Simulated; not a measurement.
## IrO2

Method: PBE+U (U_eff = 2 eV on Ir 5d), scalar-relativistic; collinear spin; PAW, 420 eV, 6×6×8 k-mesh, Gaussian smearing of 0.05 eV; PAW files: the program's generated set soft_2.

```
Ir O
1.0
     4.53963    0.00000    0.00000
     0.00000    4.53963    0.00000
     0.00000    0.00000    3.17442
Ir O
2 4
Cartesian
  0.0000 0.0000 0.0000
  2.2698 2.2698 1.5872
  1.3979 1.3979 0.0000
  0.8719 3.6677 1.5872
  3.1417 3.1417 0.0000
  3.6677 0.8719 1.5872
```

The chain of runs began from a cell as deposited in COD, expanded in volume.

Magnetic state: non-magnetic, site spin moments none.

The cell is relaxed to zero pressure at this level.

The cell has space group P4_2/mnm (read at 0.01 Å). In it the stress is 0.00, 0.00, 0.07, 0.00, 0.00, 0.00 GPa and the largest force component 0.003 eV/Å. Each change below starts from this cell, without further relaxation. Stress is in GPa, positive in compression, in the order xx, yy, zz, yz, xz, xy; energies are counted from the cell above and are free energies with the smearing's entropy, which match forces and stress in a metal.

Question: What happens when atom 2 (Ir) is moved by 0.08 Å along y?

Answer: The energy changes by 115.2 meV per cell, and the force on it along the shift is -2.878 eV/Å (−F/u = 35.97 eV/Å²). Stress: 1.15, 0.28, 0.65, 0.00, 0.00, -0.41.
```tsv
atom	Fx (eV/Å)	Fy	Fz
Ir1	0.001	0.306	0.000
Ir2	-0.191	-2.878	0.000
O3	0.412	0.772	0.000
O4	-0.446	0.565	0.000
O5	0.490	0.844	0.000
O6	-0.266	0.392	0.000
```
In a harmonic crystal the energy would rise by −½F·u = ½ × 35.97 × 0.08² eV = 115.1 meV, which matches.

Question: What stress follows from an engineering strain of 3 % in xz, atoms carried along?

Answer: 0.18, 0.15, 0.44, 0.00, -4.87, 0.00 GPa; the energy changes by 29.5 meV per cell.
```
atom  Fx (eV/Å)      Fy      Fz
 Ir1      0.000   0.000   0.000
 Ir2      0.000   0.000   0.000
  O3     -0.009  -0.010   0.288
  O4      0.009  -0.010  -0.288
  O5      0.009   0.010  -0.288
  O6     -0.009   0.010   0.288
```
The change of the stress over the strain gives a clamped-atom stiffness of about 162 GPa for this component.
In a harmonic crystal the energy would rise by V(½Cε² − σ₀ε), with σ₀ the stress of the unstrained cell, = 29.8 meV, which matches.

Question: All atoms and the cell are disturbed at random:
```
CELL_PARAMETERS angstrom
4.51707 0.01174 -0.02043
0.01174 4.49988 -0.02704
-0.01429 -0.01891 3.15450
ATOMIC_POSITIONS crystal
Ir 0.97557 0.99615 0.98001
Ir 0.50823 0.51406 0.52011
O 0.31420 0.31859 0.00202
O 0.15895 0.80870 0.51427
O 0.71519 0.68326 0.98509
O 0.82786 0.17924 0.49851
```
Give the energy change, the stress and the forces.

Answer: 1191.0 meV per cell; stress 8.08, 11.70, 25.41, 3.41, 2.05, 1.95 GPa.
| atom | Fx (eV/Å) | Fy | Fz |
| --- | --- | --- | --- |
| Ir1 | 4.905 | 0.861 | 3.522 |
| Ir2 | -1.201 | -1.936 | -2.817 |
| O3 | -0.755 | -0.625 | 0.560 |
| O4 | 2.209 | -1.307 | -2.102 |
| O5 | -1.611 | -0.326 | 2.243 |
| O6 | -3.548 | 3.333 | -1.406 |

Spin–orbit coupling, which matters for such heavy elements, is left out.

Timing: 4 timed runs behind this (inputs of 6 atoms) needed 16 to 63 s of wall time each, on 4 threads of Arm Neoverse V1. Launch command: `dft run input.yaml --threads 4 --pin off --max-ram 7168MiB --backend cpu --events-out ev --progress --plain --runs-dir out`. The hosts were shared, and the program was a development build.
